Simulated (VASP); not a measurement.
# YN (Fm-3m) in VASP: a series of runs, part 2 of 2

VASP 6.6.1.

## Step 6: Density of states, PBE-EpsX

POSCAR

```
YN
1.0
    0.0000000000      2.4385000000      2.4385000000
    2.4385000000      0.0000000000      2.4385000000
    2.4385000000      2.4385000000      0.0000000000
Y N
1 1
Cartesian
    0.0000000000      0.0000000000      0.0000000000
    2.4385000000      2.4385000000      2.4385000000
```

INCAR.step1

```
SYSTEM = YN
PREC = Accurate ; ENCUT = 520
EDIFF = 1E-8 ; ISMEAR = 0
SIGMA = 0.1 ; LREAL = .FALSE.
LASPH = .TRUE. ; NELM = 60
ALGO = Normal ; ISIF = 2
LWAVE = .FALSE. ; LCHARG = .FALSE.
LMAXMIX = 4 ; GGA = PE
LEPSILON = .TRUE.
```

KPOINTS.step1

```
Automatic mesh
0
G
  9 9 9
  0 0 0
```

INCAR.step2

```
SYSTEM = YN
PREC = Accurate ; ENCUT = 520
EDIFF = 1E-5 ; ISMEAR = 0
SIGMA = 0.1 ; LREAL = .FALSE.
LASPH = .TRUE. ; NELM = 60
ALGO = Normal ; ISIF = 2
LWAVE = .TRUE. ; LCHARG = .FALSE.
LMAXMIX = 4 ; GGA = PE
```

KPOINTS.step2

```
Automatic mesh
0
G
  5 5 5
  0 0 0
```

INCAR.step3

```
SYSTEM = YN
PREC = Accurate ; ENCUT = 520
EDIFF = 1E-6 ; ISMEAR = -5
SIGMA = 0.1 ; LREAL = .FALSE.
LASPH = .TRUE. ; NELM = 60
ALGO = Normal ; ISIF = 2
LWAVE = .FALSE. ; LCHARG = .FALSE.
LMAXMIX = 4 ; GGA = PE
LHFCALC = .TRUE. ; AEXX = 0.0505
PRECFOCK = Fast ; LORBIT = 11
ISTART = 1 ; NEDOS = 2001
```

KPOINTS.step3

```
Automatic mesh
0
G
  5 5 5
  0 0 0
```

Potentials or basis: VASP PAW PBE potentials, release 64 (Y_sv, N).

Run with:

```sh
$ cat potpaw_PBE.64/Y_sv/POTCAR potpaw_PBE.64/N/POTCAR > POTCAR
$ cp INCAR.step1 INCAR
$ cp KPOINTS.step1 KPOINTS
$ mpirun -np 1 vasp_std > vasp.out
$ cp INCAR.step2 INCAR
$ cp KPOINTS.step2 KPOINTS
$ mpirun -np 1 vasp_std > vasp.out
$ cp INCAR.step3 INCAR
$ cp KPOINTS.step3 KPOINTS
$ mpirun -np 1 vasp_std > vasp.out
```

OUTCAR:

```text
SYSTEM = YN
   PREC = Accurate
   ENCUT = 520
   EDIFF = 1E-6
   ISMEAR = -5
   LREAL = .FALSE.
   LASPH = .TRUE.
   NELM = 60
   ISIF = 2
   GGA = PE
   LHFCALC = .TRUE.
   AEXX = 0.0505
   PRECFOCK = Fast
   LORBIT = 11
   ISTART = 1

 ion  position               nearest neighbor table
   1  0.000  0.000  0.000-   2 2.44   2 2.44   2 2.44   2 2.44   2 2.44   2 2.44
   2  0.500  0.500  0.500-   1 2.44   1 2.44   1 2.44   1 2.44   1 2.44   1 2.44

  LATTYP: Found a face centered cubic cell.
 ALAT       =     4.8770000000

  Lattice vectors:

 A1 = (   0.0000000000,   2.4385000000,   2.4385000000)
 A2 = (   2.4385000000,   0.0000000000,   2.4385000000)
 A3 = (   2.4385000000,   2.4385000000,   0.0000000000)

Analysis of symmetry for initial positions (statically):
=====================================================================
 Subroutine PRICEL returns:
 Original cell was already a primitive cell.

[... 183 lines left out ...]
      9       7.5348      0.00000
     10       7.5348      0.00000
     11       7.5348      0.00000
     12       8.6051      0.00000
[... 121 lines left out ...]
 k-point    10 :      -0.4000    0.4000    0.2000
  band No.  band energies     occupation
      1     -37.2198      2.00000
      2     -17.5224      2.00000
      3     -17.2270      2.00000
      4     -17.0291      2.00000
      5      -8.1601      2.00000
      6       1.4973      2.00000
      7       2.2981      2.00000
      8       2.5391      2.00000
      9       7.5408      0.00000
     10       9.7137      0.00000
     11      11.7632      0.00000
     12      11.9489      0.00000

------------------------ aborting loop because EDIFF is reached ----------------------------------------

  FORCE on cell =-STRESS in cart. coord.  units (eV):
  Direction    XX          YY          ZZ          XY          YZ          ZX
  --------------------------------------------------------------------------------------
  -------------------------------------------------------------------------------------
  Total        0.4517278      0.4517278      0.4517278      0.0000000      0.0000000      0.0000000
  in kB       24.9568125     24.9568125     24.9568125      0.0000000      0.0000000      0.0000000
  external PRESSURE =      24.9568125 kB  Pullay stress =       0.0000000 kB

 VOLUME and BASIS-vectors are now :
 -----------------------------------------------------------------------------
  energy-cutoff  :      520.00
  volume of cell :       29.00
      direct lattice vectors                 reciprocal lattice vectors
     0.000000000  2.438500000  2.438500000    -0.205044084  0.205044084  0.205044084
     2.438500000  0.000000000  2.438500000     0.205044084 -0.205044084  0.205044084
     2.438500000  2.438500000  0.000000000     0.205044084  0.205044084 -0.205044084

 POSITION                                       TOTAL-FORCE (eV/Angst)
 -----------------------------------------------------------------------------------
      0.00000      0.00000      0.00000         0.000000      0.000000      0.000000
      2.43850      2.43850      2.43850        -0.000000      0.000000     -0.000000
 -----------------------------------------------------------------------------------
    total drift:                               -0.000000     -0.000000     -0.000000

  FREE ENERGIE OF THE ION-ELECTRON SYSTEM (eV)
  ---------------------------------------------------
  free  energy   TOTEN  =       -19.1045111528 eV

  energy  without entropy=      -19.1045111528  energy(sigma->0) =      -19.10451115

 total charge

# of ion       s       p       d       f       tot
--------------------------------------------------
    1        2.194   6.553   1.051   0.099   9.897
    2        1.243   2.426   0.000   0.000   3.669
--------------------------------------------------
tot          3.436   8.979   1.051   0.099  13.566
```

OUTCAR.step1:

```text
SYSTEM = YN
   PREC = Accurate
   ENCUT = 520
   EDIFF = 1E-8
   ISMEAR = 0
   LREAL = .FALSE.
   LASPH = .TRUE.
   NELM = 60
   ISIF = 2
   GGA = PE
[... 818 lines left out ...]
  x     0.00000     0.00000     0.00000     0.00000     0.00000     0.00000
  y     0.00000     0.00000     0.00000     0.00000     0.00000     0.00000
  z     0.00000     0.00000     0.00000     0.00000     0.00000     0.00000

 BORN EFFECTIVE CHARGES (including local field effects) (in |e|, cummulative output)
 ---------------------------------------------------------------------------------
 ion    1
    1     5.35758    -0.00000    -0.00000
    2    -0.00000     5.35758     0.00000
    3     0.00000     0.00000     5.35758
 ion    2
    1    -5.35758     0.00000     0.00000
    2     0.00000    -5.35758     0.00000
    3     0.00000    -0.00000    -5.35758
```

OUTCAR.step2:

```text
SYSTEM = YN
   PREC = Accurate
   ENCUT = 520
   EDIFF = 1E-5
   ISMEAR = 0
   LREAL = .FALSE.
   LASPH = .TRUE.
[... 356 lines left out ...]
      0.00000      0.00000      0.00000         0.000000      0.000000      0.000000
      2.43850      2.43850      2.43850        -0.000000     -0.000000     -0.000000
 -----------------------------------------------------------------------------------
    total drift:                                0.000000      0.000000      0.000000

  FREE ENERGIE OF THE ION-ELECTRON SYSTEM (eV)
  ---------------------------------------------------
  free  energy   TOTEN  =       -18.2024807039 eV

  energy  without entropy=      -18.2022701958  energy(sigma->0) =      -18.20237545
```

It took 7.7 min on 1 thread of Intel Xeon Platinum 8488C (Sapphire Rapids), shared host; peak memory 0.24 GiB.

What came out:

```
Free energy                                           : -19.1045 eV
Pressure                                              : 2.5 GPa
Band gap on the k mesh                                : 0.66 eV, indirect (least direct gap 1.11 eV)
Valence electrons inside the program's atomic spheres : Y 9.90; N 3.67
```

Levels at points of the mesh, in eV from the valence-band top:
```
           k point  band 6  band 7  band 8  band 9  band 10  band 11
(0.00, 0.00, 0.00)    0.00    0.00    0.00    3.50     3.50     3.50
```

States per cell in windows of 1 eV (zero at the valence-band top; states under -8 eV left out):
```tsv
from (eV)	total	Y1_d	N2_p	Y1_p	Y1_s	Y1_f	N2_s
-8.0	0.00	0.00	0.00	0.00	0.00	0.00	0.00
-7.0	0.00	0.00	0.00	0.00	0.00	0.00	0.00
-6.0	0.00	0.00	0.00	0.00	0.00	0.00	0.00
-5.0	0.00	0.00	0.00	0.00	0.00	0.00	0.00
-4.0	0.74	0.11	0.24	0.04	0.08	0.01	0.00
-3.0	1.42	0.22	0.52	0.11	0.09	0.02	0.01
-2.0	3.32	0.57	1.40	0.41	0.01	0.05	0.00
-1.0	0.53	0.06	0.25	0.05	0.00	0.02	0.00
0.0	0.01	0.00	0.00	0.00	0.00	0.00	0.00
1.0	0.12	0.07	0.01	0.00	0.00	0.00	0.00
2.0	0.41	0.22	0.04	0.00	0.00	0.01	0.00
3.0	0.84	0.45	0.10	0.02	0.00	0.03	0.00
4.0	0.80	0.46	0.08	0.02	0.00	0.03	0.00
5.0	1.17	0.71	0.14	0.03	0.02	0.03	0.02
6.0	2.04	1.32	0.19	0.06	0.06	0.04	0.05
7.0	1.92	1.28	0.08	0.14	0.08	0.03	0.11
```

Caveat: the k mesh is coarse (spacing up to 0.45 Å⁻¹), so the values aren't converged, least of all with exact exchange; the PAW data sets were made with another functional, which shifts forces and pressure a little; an odd mesh through Γ misses points on the zone boundary, where band edges often lie.

## Step 7: For comparison

An earlier run on the cell as given: functional PBE; potentials or basis VASP PAW PBE potentials, release 64 (Y_sv, N); cutoff 520 eV; k mesh 9 × 9 × 9; occupations fermi-dirac, width 0.05 eV; no spin polarisation.

- Pressure: 2.8 GPa
- Band gap on the k mesh: 0.24 eV, indirect (least direct gap 0.64 eV)

## Step 8: The runs side by side

| task | level | potentials or basis | spin | cell | k mesh | cutoff (eV) | smearing | cutoff of the response function | frequency points | empty bands | GW scheme | GW iterations | mesh quality | gap on the mesh (eV) | pressure (GPa) |
| --- | --- | --- | --- | --- | --- | --- | --- | --- | --- | --- | --- | --- | --- | --- | --- |
| G0W0 quasiparticle levels | PBE | VASP PAW PBE potentials, release 64 (Y_sv_GW, N_GW) | off | as given | 6 × 6 × 6 | 450 | gaussian 0.01 eV | 150 | 64 | 70 | G0W0 | 1 | not flagged | - | - |
| density of states | PBEsol+D3 | VASP PAW PBE potentials, release 64 (Y_sv, N) | SOC, no magnetisation | atoms moved at random, drawn with an rms of 0.05 Å | 7 × 7 × 7 | 520 | tetrahedron | - | - | - | - | - | not flagged | - | -4.8 |
| density of states | PW91 | VASP PAW PBE potentials, release 64 (Y_sv, N) | off | as given | 9 × 9 × 9 | 520 | gaussian 0.05 eV | - | - | - | - | - | not flagged | 0.24 | 2.7 |
| density of states | PBE-EpsX | VASP PAW PBE potentials, release 64 (Y_sv, N) | off | as given | 5 × 5 × 5 | 520 | tetrahedron | - | - | - | - | - | coarse | 0.66 | 2.5 |
| single point | PBE | VASP PAW PBE potentials, release 64 (Y_sv, N) | off | as given | 9 × 9 × 9 | 520 | fermi-dirac 0.05 eV | - | - | - | - | - | not flagged | 0.24 | 2.8 |

Caveats: some runs use coarse meshes; the PAW data sets were made with another functional, which shifts forces and pressure a little (some runs); an odd mesh through Γ misses points on the zone boundary, where band edges often lie (some runs); the cutoff is under 1.25 times the usual one of these potentials, so pressure, stress and relaxed cells hold a basis-set (Pulay) error (some runs); bands, screening cutoff and mesh are small and nothing is extrapolated, so the quasiparticle values aren't converged (some runs).

Absolute energies hang on the potentials; compare differences alone.
